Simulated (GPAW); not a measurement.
Here is a GPAW 26.7.0 calculation.

run.py

```python
from ase import Atoms
from ase.filters import FrechetCellFilter
from ase.io import write
from ase.optimize import BFGS
from gpaw import GPAW, PW, setup_paths

setup_paths.insert(0, '.')

atoms = Atoms(['Ga', 'Ga'],
              cell=[[2.7784220849, 0.0, 0.0],
                    [0.0, 3.28160879, 0.0],
                    [-1.3434310986, 0.0, 3.9902731763]],
              scaled_positions=[[0.13459627, 0.75, 0.77016683],
                                [0.86540373, 0.25, 0.22983317]],
              pbc=True)

calc = GPAW(mode=PW(600),
            xc='PBEsol',
            kpts={'size': (9, 7, 6), 'gamma': True},
            occupations={'name': 'fermi-dirac', 'width': 0.05},
            nbands=10,
            convergence={'density': 1e-05, 'forces': 0.0001},
            maxiter=150,
            txt='gpaw.txt')
atoms.calc = calc
opt = BFGS(FrechetCellFilter(atoms), trajectory='relax.traj', logfile='-')
done = opt.run(fmax=0.02, steps=60)
calc.write('gs.gpw')
write('result.traj', atoms)
print('Converged:', done)
print('Cell:', atoms.cell.cellpar().round(4))
print('Volume:', round(atoms.get_volume(), 4))
print(atoms.get_scaled_positions().round(5))
```

Potentials or basis: PAW data sets generated in the run's folder for this functional, pw.

Run with:

```bash
$ gpaw-setup -f PBEsol Ga
$ OMP_NUM_THREADS=1 python run.py
```

(1) Predict the band gap on the k mesh.

(2) Estimate the relaxed volume.

(3) Predict the space group after relaxing (to 0.05 Å).

(4) What does it give for the relaxed cell?

Answers

(1) none (metal or under the smearing width).

(2) 18.23 Å³/atom.

(3) P2_1/m (No. 11).

(4) a = 2.804 Å, b = 3.283 Å, c = 4.178 Å, α = 90.00°, β = 108.56°, γ = 90.00°.

Caveat: the real-space grid changes only in steps as the cell moves.

Time and hardware: the PBEsol cell relaxation behind this (2 atoms in its input) took 2 min of wall time on one thread of Arm Neoverse V2. The host was shared with other jobs, which can slow a run.
